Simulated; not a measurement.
**Comparing deformations in Ti₃Si**

Level of theory: DFT PBE, scalar-relativistic, plane waves, PAW. Settings: plane waves to 420 eV, k-mesh 14×14×14 (Γ-centred), Gaussian smearing 0.15 eV. Collinear spins, started from moments 0.2, 0.2, 0.9, 0.0 μB in atom order; the magnetic state may not be the lowest. Energies are free energies at this smearing, counted from the undisturbed cell; pressure is positive in compression.

Reference structure (relaxed at this level; with this scan's settings it stands at -0.1 GPa; it needn't be the usual structure):

```
Ti Si
1.0
     0.00000    3.14501    3.14501
     3.14501    0.00000    3.14501
     3.14501    3.14501    0.00000
Ti Si
3 1
Direct
  0.75000 0.75000 0.75000
  0.25000 0.25000 0.25000
  0.00000 0.00000 0.00000
  0.50000 0.50000 0.50000
```

The cell is strained by ε times a Voigt pattern (xx, yy, zz, yz, xz, xy; engineering shear) with fractional coordinates fixed. τ = (1/V0) dE/dε comes from the stress tensor. Of each scan, only the three points used here are listed.

```
           pattern        ε  τ (GPa)
(0, 0, 1, 0, 0, 0)  -0.0200    -3.25
(0, 0, 1, 0, 0, 0)   0.0000     0.05
(0, 0, 1, 0, 0, 0)   0.0100     1.51
(0, 0, 0, 1, 0, 0)  -0.0200    -1.47
(0, 0, 0, 1, 0, 0)   0.0000     0.00
(0, 0, 0, 1, 0, 0)   0.0100     0.74
```

**Question.** Which constants do the scans give, and which deformation costs least for the same size of strain tensor?

**Answer.** The slope dτ/dε at zero (parabola through three points) is pᵀCp: (0, 0, 1, 0, 0, 0) gives C11 = 152 GPa; (0, 0, 0, 1, 0, 0) gives C44 = 74 GPa. The size of the strain tensor, ε:ε, is ε² times 1.0, 0.5. Per unit of it the stiffnesses are 152, 147 GPa, so (0, 0, 0, 1, 0, 0) is the softest of these: at ε:ε = (1 %)² the quadratic term costs 0.72 meV/atom against 0.74 for the stiffest. These are clamped-ion values.

Forces appear on the atoms along this scan, and letting them relax would lower the energy and soften the response. In a metal these slopes depend on the k mesh and the smearing.

Cost: 9 runs of about 13 core-minutes in all, on Intel Xeon Platinum 8259CL (Skylake/Cascade Lake) (shared hosts).